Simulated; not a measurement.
Space group Fd-3m:1 (No. 227). a = 9.818 Å, b = 9.818 Å, c = 9.818 Å, α = 90.00°, β = 90.00°, γ = 90.00°
| atom | site | symmetry | x | y | z |
| --- | --- | --- | --- | --- | --- |
| Cs | 8a | -43m | 0.5000 | 0.0000 | 0.5000 |
| Bi | 16d | .-3m | 0.1250 | 0.8750 | 0.3750 |

Equation of state of this CsBi2 structure (not necessarily the ground state), with shape and atoms relaxed at each volume where symmetry leaves them free. It has no gap at any of these volumes. Method: DFT PBE, scalar-relativistic, plane waves, PAW.

Settings: cutoff 420 eV, Γ-centred mesh 6×6×6 on the computed 6-atom cell, Gaussian smearing of 0.10 eV; no spin polarisation.

```tsv
V (Å³/atom)	E − E(largest V) (meV/atom)	P (GPa)
34.701	33.82	4.75
35.884	4.48	3.24
37.067	-14.64	1.98
38.250	-25.17	0.91
39.433	-28.43	0.00
40.616	-25.54	-0.76
41.799	-17.47	-1.41
43.376	0.00	-2.11
```

Question: Fit a third-order Birch–Murnaghan equation to E(V).

Answer: V0 = 39.44 Å³/atom, B0 = 28 GPa, B0' = 4.6.

Spin-orbit coupling is left out, which matters for the bands of heavy elements.

Cost: 8 runs of about 1.5 core-minutes in all, on AMD EPYC 7B13 (Zen 3) (shared hosts).